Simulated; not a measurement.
## Mg₂SnO₄ — 17O NMR of the central transition

Cell: a Materials Project structure (computed, not necessarily an observed phase), taken as it stands.

```cif
data_Mg2SnO4
_symmetry_space_group_name_H-M 'Fd-3m:1'
_symmetry_Int_Tables_number 227
_cell_length_a 8.6799
_cell_length_b 8.6799
_cell_length_c 8.6799
_cell_angle_alpha 90.000
_cell_angle_beta 90.000
_cell_angle_gamma 90.000
loop_
_atom_site_label
_atom_site_type_symbol
_atom_site_symmetry_multiplicity
_atom_site_Wyckoff_symbol
_atom_site_fract_x
_atom_site_fract_y
_atom_site_fract_z
Mg Mg 16 d 0.3750 0.3750 0.6250
Sn Sn 8 a 0.7500 0.7500 0.2500
O O 32 e 0.6173 0.8827 0.1173
```

One atom of each set is listed; the run and its k-mesh use a cell of 14 atoms with edges of 6.14, 6.14, 6.14 Å.

All values are calculated (DFT, PBE, plane waves and PAW, scalar-relativistic, 420 eV cutoff, Γ-centred 5×5×5 k-points, Fermi–Dirac smearing 0.02 eV), not measured.

17O has I = 5/2 and Q = -25.58 mb (Pyykkö 2018); at 28.2 T its Larmor frequency is ν₀ = 162.8 MHz. Only the quadrupole interaction is simulated: positions count from each site's isotropic chemical shift, and J coupling is left out, as are shift anisotropy and dipolar coupling, which fast spinning averages.

Task: What does the 17O spectrum (fast magic-angle spinning) show for each site?

Result: 

```
site                     first shell  C_Q (MHz)     η  P_Q (MHz)  δ_QIS (ppm)  breadth (kHz)
   O  1 Sn at 2.00 Å, 3 Mg at 2.10 Å      -6.25  0.00       6.25        -8.83           3.08
```

δ_QIS = −(ν_Q²/30ν₀²)[I(I+1) − 3/4](1 + η²/3) × 10⁶ ppm with ν_Q = 3|C_Q|/[2I(2I−1)]; it falls as 1/B₀² in ppm, and the breadth as 1/B₀ in kHz.

An axis of threefold or higher order runs through O, so V_zz lies along it and η is zero.

Without spin–orbit coupling (the program notes it for Sn) the gradients can shift by some per cent, and by up to a factor of two, as the program warns.

The run took 5.9 s of wall time (5.9 s of CPU time) and 0.59 GiB at its peak, on 1 thread of Intel Xeon 6975P-C (Granite Rapids) (x86_64; 48 cores open to the job, memory cap 2.5 GiB, no GPU), a shared host with a load of 0.6 a core.
